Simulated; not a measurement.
## FeO2: the effect of functional

Crystal: FeO2.

```xyz
3
Lattice="1.4756 0.8520 4.8546 -1.4756 0.8520 4.8546 0.0000 -1.7039 4.8546" Properties=species:S:1:pos:R:3 pbc="T T T"
Fe    0.0000    0.0000    7.2819
O     0.0000    0.0000    3.3800
O     0.0000    0.0000   11.1838
```

The cell comes from a database or a generator and needn't be the stable form of this composition.

The cell isn't the ideal one: volume scaled by 0.96.

Alike in all runs:

```yaml
Program: an electronic-structure code
Task: single point
Potentials_or_basis: all-electron LAPW, scalar-relativistic
Cutoff: 399 eV (chosen from the basis error)
Basis_error_allowed: 0.002 eV/atom
k_mesh: 10 × 10 × 10
Occupations: fermi-dirac, width 0.05 eV
Spin: collinear spin, ferromagnetic start
Starting_moments: "[3.0, 0.0, 0.0] μB"
```

| functional | gap on the mesh (eV) | pressure (GPa) |
| --- | --- | --- |
| LDA | ? | ? |
| PBEsol | none | -20.8 |
| r2SCAN | 0.46 | -18.7 |

Problem. What does the run with functional LDA give?

Solution. gap on the mesh none; pressure -26.0 GPa.

Caveats: a cell with one magnetic atom can't hold antiferromagnetic order, which such compounds often take; semilocal functionals often make such compounds metallic where correlation or magnetic order opens a gap, which also shifts bond lengths (some runs); forces of over 1 eV/Å show positions far from the minimum, so gaps and moduli don't describe the material at rest (some runs).

A k mesh can miss the band edges.

A gap of «none» marks a metal or a gap under the smearing width.

Wall times with 3 atoms in the input: LDA single point, 14 s; PBEsol single point, 18 s; r2SCAN single point, 10 min. They ran on 4 threads of Intel Xeon Platinum 8488C (Sapphire Rapids). Launch command: `dft run input.yaml --threads 4 --pin off --max-ram 12288MiB --backend cpu --events-out ev --progress --plain --runs-dir out`. Each time covers all that its run computed. The hosts were shared, so the times are rough. The program was a development build.
